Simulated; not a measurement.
**LiF (Griceite): the effect of functional**

Crystal: LiF (Griceite).

```
F Li
1.0
     0.00000    2.05350    2.05350
     2.05350    0.00000    2.05350
     2.05350    2.05350    0.00000
F Li
1 1
Direct
  0.50000 0.50000 0.50000
  0.00000 0.00000 0.00000
```

The cell isn't the ideal one: volume scaled by 1.06.

Alike in all runs:

```yaml
Program: an electronic-structure code
Task: single point
Potentials_or_basis: all-electron LAPW, scalar-relativistic
Basis_error_allowed: 0.001 eV/atom
k_mesh: 11 × 11 × 11
Occupations: fermi-dirac, width 0.05 eV
Spin: no spin polarisation
```

| functional | cutoff | gap on the mesh (eV) | pressure (GPa) |
| --- | --- | --- | --- |
| LDA | 275 eV (chosen from the basis error) | 8.32 | -9.3 |
| PBEsol | 276 eV (chosen from the basis error) | 8.41 | -4.7 |
| r2SCAN | 277 eV (chosen from the basis error) | ? | ? |

**Question.** What does the run with functional r2SCAN give?

**Answer.** gap on the mesh 9.54 eV; pressure -5.6 GPa.

Caveats: an odd mesh through Γ misses points on the zone boundary, where band edges often lie.

Wall times with 2 atoms in the input: r2SCAN single point, 5.6 s; PBEsol single point, 6.6 s; LDA single point, 6.9 s. They ran on one thread of AMD EPYC 7R43 (Zen 3). The times give a sense of scale, and aren't a controlled comparison. The hosts were shared, so the times are rough. The program was a development build.
